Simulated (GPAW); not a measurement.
Crystal: CsI.

```
Cs I
1.0
     4.56670    0.00000    0.00000
     0.00000    4.56670    0.00000
     0.00000    0.00000    4.56670
Cs I
1 1
Direct
  0.00000 0.00000 0.00000
  0.50000 0.50000 0.50000
```

```yaml
Program: GPAW 26.7.0
Task: relaxation of cell and atoms
Functional: PBEsol
Potentials_or_basis: PAW data sets generated in the run's folder for this functional
Cutoff: 600 eV
Basis: pw
k_mesh: 5 × 5 × 5
Occupations: fermi-dirac, width 0.05 eV
Spin: no spin polarisation
```

At the start: pressure -0.4 GPa; volume 47.62 Å³/atom.

Task: Where does the relaxation end?

Result: Over 3 steps the energy falls by 2.2 meV/atom and the volume is 45.85 Å³/atom (-3.7 %); space group Pm-3m (No. 221, to 0.05 Å).

The path:
| step | energy change (eV) | largest force (eV/Å) | pressure (GPa) | volume (Å³) |
| --- | --- | --- | --- | --- |
| 1 | 0.0000 | 0.0000 | -0.41 | 95.24 |
| 2 | -0.0006 | 0.0000 | -0.39 | 94.99 |
| 3 | -0.0043 | 0.0000 | 0.03 | 91.70 |

Final structure:
```
CELL_PARAMETERS angstrom
4.50942 0.00000 0.00000
0.00000 4.50942 0.00000
0.00000 0.00000 4.50942
ATOMIC_POSITIONS crystal
Cs 0.00000 0.00000 0.00000
I 0.50000 0.50000 0.50000
```

Caveat: the real-space grid changes only in steps as the cell moves.

The PBEsol cell relaxation behind this (2 atoms in its input) needed 23 s of wall time on one thread of Arm Neoverse V2. The host was shared, so the time is rough.
